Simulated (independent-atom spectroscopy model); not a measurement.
# Photoelectron survey of BaAgBi

Material: BaAgBi, density 7.815 g/cm³ (from a cell in the Crystallography Open Database). Simulated without chemical shifts from Dirac-Slater cross sections, dipole angular factors and TPP-2M paths; analyser transmission is flat. The TPP-2M gap parameter is set to 0, which shortens the paths if the solid is an insulator. At this photon energy non-dipole terms are ignored and TPP-2M is extrapolated. Listed are full shells bound by more than 14 eV, with kinetic energy above 150 eV and area above 1 % of the strongest (a doublet is listed only if both partners pass the cuts on binding and kinetic energy, and then whole if its stronger partner passes 1 %); Auger lines and the 2s levels of N, O and F are left out, and shallow levels are bands in real solids.

Conditions: photon energy 9251.7 eV, 54.7° between source and analyser.

```
binding energy (eV)  assignment  relative intensity
               23.8    Bi 5d5/2                 2.8
               26.9    Bi 5d3/2                 2.3
               58.3    Ag 4p3/2                 2.4
               63.7    Ag 4p1/2                 1.4
               89.9    Ba 4d5/2                 1.8
               92.6    Ba 4d3/2                 1.3
               92.6    Bi 5p3/2                 6.0
               97.0       Ag 4s                 2.6
              119.0    Bi 5p1/2                 3.6
              157.0    Bi 4f7/2                 2.6
              159.3       Bi 5s                 3.4
              162.3    Bi 4f5/2                 2.1
              178.6    Ba 4p3/2                 6.4
              192.0    Ba 4p1/2                 3.8
              253.5       Ba 4s                 5.0
              368.3    Ag 3d5/2                 2.7
              374.0    Ag 3d3/2                 2.0
              440.1    Bi 4d5/2                21.1
              464.0    Bi 4d3/2                16.3
              573.0    Ag 3p3/2                14.1
              603.8    Ag 3p1/2                 8.1
              678.8    Bi 4p3/2                29.4
              719.0       Ag 3s                12.6
              780.5    Ba 3d5/2                 9.0
              795.7    Ba 3d3/2                 6.6
              805.2    Bi 4p1/2                17.0
              939.0       Bi 4s                14.1
             1063.0    Ba 3p3/2                28.8
             1137.0    Ba 3p1/2                16.7
             1293.0       Ba 3s                19.6
             2580.0    Bi 3d5/2                81.1
             2688.0    Bi 3d3/2                61.6
             3177.0    Bi 3p3/2                92.2
             3351.0    Ag 2p3/2                64.9
             3524.0    Ag 2p1/2                36.8
             3696.0    Bi 3p1/2                48.0
             3806.0       Ag 2s                45.0
             3999.0       Bi 3s                33.6
             5247.0    Ba 2p3/2               100.0
             5624.0    Ba 2p1/2                54.8
             5989.0       Ba 2s                43.0
```
